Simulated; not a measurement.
## ¹⁷⁵Lu nuclear quadrupole resonance in Rb3LuP2O8

Cell: a computed structure from the Materials Project (it need not be an observed phase), taken as it stands.

Space group P-3m1 (No. 164); a = 5.6142, c = 8.0569 Å, γ = 120.00°.

| site | Wyckoff | site symmetry | x | y | z |
| --- | --- | --- | --- | --- | --- |
| Rb1 | 1b | -3m. | 0.0000 | 0.0000 | 0.5000 |
| Rb2 | 2d | 3m. | 0.3333 | 0.6667 | 0.2555 |
| Lu | 1a | -3m. | 0.0000 | 0.0000 | 0.0000 |
| P | 2d | 3m. | 0.3333 | 0.6667 | 0.7799 |
| O7 | 6i | .m. | 0.6327 | 0.8164 | 0.8454 |
| O13 | 2d | 3m. | 0.3333 | 0.6667 | 0.5921 |

One atom of each set is listed.

The numbers come from a DFT calculation (PBE, plane waves and PAW, scalar-relativistic, 420 eV cutoff, Γ-centred 5×5×3 k-points, Fermi–Dirac smearing 0.02 eV).

¹⁷⁵Lu: I = 7/2, Q = 3490 mb (year-2017 value). Static lattice, zero field.

**Question.** The simulated lines lie at 45.3, 90.5, 135.8 MHz. What are |C_Q|, η and |V_zz| at Lu?

**Answer.** For I = 7/2 and η = 0 the lines are |C_Q|/14 times 1, 2 and 3; η shifts the lowest up most. Here |C_Q| = 634 MHz, η = 0.00 and |V_zz| = 7.51 × 10²¹ V/m². The calculation gives V_zz positive; the lines don't show the sign. The site has 6 O at 2.18 Å.

An axis of threefold or higher order runs through Lu, so V_zz lies along it and η is zero.

At this cell the PBE pressure is 5 GPa, so with PBE the cell would grow if it were relaxed. The entry's cell may itself be off. The largest force is 0.8 eV/Å, so the atoms aren't at the calculated equilibrium and relaxing them would move these values. Without spin–orbit coupling the gradients at and beside Lu can be off by some per cent, at some sites by more.

The run took 13 s of wall time (13 s of CPU time) and 0.7 GiB at its peak, on 1 thread of Intel Xeon 6975P-C (Granite Rapids) (x86_64; 48 cores open to the job, memory cap 2.5 GiB, no GPU), a shared host with a load of 0.6 a core.
